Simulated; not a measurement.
## Choice of functional: GaAs

```yaml
crystal:
  lattice:
    - [0.00000, 2.82685, 2.82685]
    - [2.82685, 0.00000, 2.82685]
    - [2.82685, 2.82685, 0.00000]
  atoms:
    - { symbol: Ga, position: [0.00000, 0.00000, 0.00000] }
    - { symbol: As, position: [0.75000, 0.75000, 0.75000] }
```

Atoms are numbered in the order listed.

The conventional cell has a = 5.654 Å, b = 5.654 Å, c = 5.654 Å, α = 90.00°, β = 90.00°, γ = 90.00°. Ga (atom 1) is surrounded by 4 As at 2.45 Å. Around As (atom 2) lie 4 Ga at 2.45 Å.

The cell is COD entry 9008845, as deposited and not checked against the literature; nothing was relaxed.

One fixed cell is solved with several functionals by LAPW (all electrons), scalar-relativistically. A positive pressure means that the functional wants a larger cell.

Sampling and basis: a Γ-centred 11×11×11 k mesh, Fermi–Dirac smearing of 0.05 eV, basis error target 0.5 meV/atom, no spin polarisation.

Gaps under 0.4 eV may close at points that the mesh misses.

**Question.** One of the runs gave P (GPa) = -1.85, gap over the k mesh and a high-symmetry path (eV) = 0.28, lowest level at Γ above −25 eV, from the valence-band top or, without a gap, the Fermi level (eV) = -14.88. Which setting was it?
A. LDA
B. PBE
C. PBEsol
D. r²SCAN

**Answer.** A. The full set:
```csv
setting,P (GPa),gap over the k mesh and a high-symmetry path (eV),"lowest level at Γ above −25 eV, from the valence-band top or, without a gap, the Fermi level (eV)"
PBE,3.29,0.52,-14.77
LDA,-1.85,0.28,-14.88
PBEsol,0.21,0.45,-14.77
r²SCAN,0.56,1.02,-15.21
```

Run times: 4 timed runs behind this (inputs of 2 atoms) took 37 to 60 s of wall time each, on one thread of Arm Neoverse V1. Launch command: `dft run input.yaml --threads 1 --pin off --max-ram 2048MiB --backend cpu --events-out ev --progress --plain --runs-dir out`. The hosts were shared, so the times are rough. The program was a development build.
